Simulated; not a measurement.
GdIn3:

```xyz
4
Lattice="4.6393 0.0000 0.0000 0.0000 4.6393 0.0000 0.0000 0.0000 4.6393" Properties=species:S:1:pos:R:3 pbc="T T T"
Gd    0.0000    0.0000    0.0000
In    2.3197    2.3197    0.0000
In    0.0000    2.3197    2.3197
In    2.3197    0.0000    2.3197
```

The cell comes from a database or a generator and needn't be the stable form of this composition.

| Item | Value |
| --- | --- |
| Program | unnamed code |
| Task | relaxation of cell and atoms |
| Functional | PBE |
| Potentials or basis | built-in PAW |
| Cutoff | 420 eV (not typed: the program's choice for these potentials) |
| k mesh | 6 × 6 × 6 |
| Occupations | fermi-dirac, width 0.05 eV |
| Spin | collinear spin, ferromagnetic start |
| Starting moments | [7.0, 0.0, 0.0, 0.0] μB |

At the start: volume 24.96 Å³/atom.

Problem. Where does the relaxation end?

Solution. It ends after 4 steps and the volume is 25.59 Å³/atom (+2.5 %); space group Pm-3m (No. 221, to 0.05 Å); moment 7.02 μB per cell.

Step by step:
```tsv
step	energy change (eV)	largest force (eV/Å)	volume (Å³)
1	0.0000	0.0000	99.85
2	-0.0077	0.0000	103.21
3	-0.0092	0.0000	102.35
4	-0.0099	0.0000	102.35
```

Final structure:
```
Gd In
1.0
     4.67759    0.00000    0.00000
     0.00000    4.67759    0.00000
     0.00000    0.00000    4.67759
Gd In
1 3
Direct
  0.00000 0.00000 0.00000
  0.50000 0.50000 0.00000
  0.00000 0.50000 0.50000
  0.50000 0.00000 0.50000
```

Caveat: the plane-wave basis is chosen anew once the cell has moved, so the energies of steps on either side of that aren't comparable; without U or exact exchange the f levels are misplaced, which can shift volumes.

Timing: the PBE cell relaxation behind this (4 atoms in its input) needed 18 s on 2 threads of Arm Neoverse V2, with a peak memory of 0.46 GiB. The command was `dft run input.yaml --threads 2 --pin off --max-ram 5632MiB --backend cpu --events-out ev --progress --plain --runs-dir out`. The host was shared, and the program was a development build.
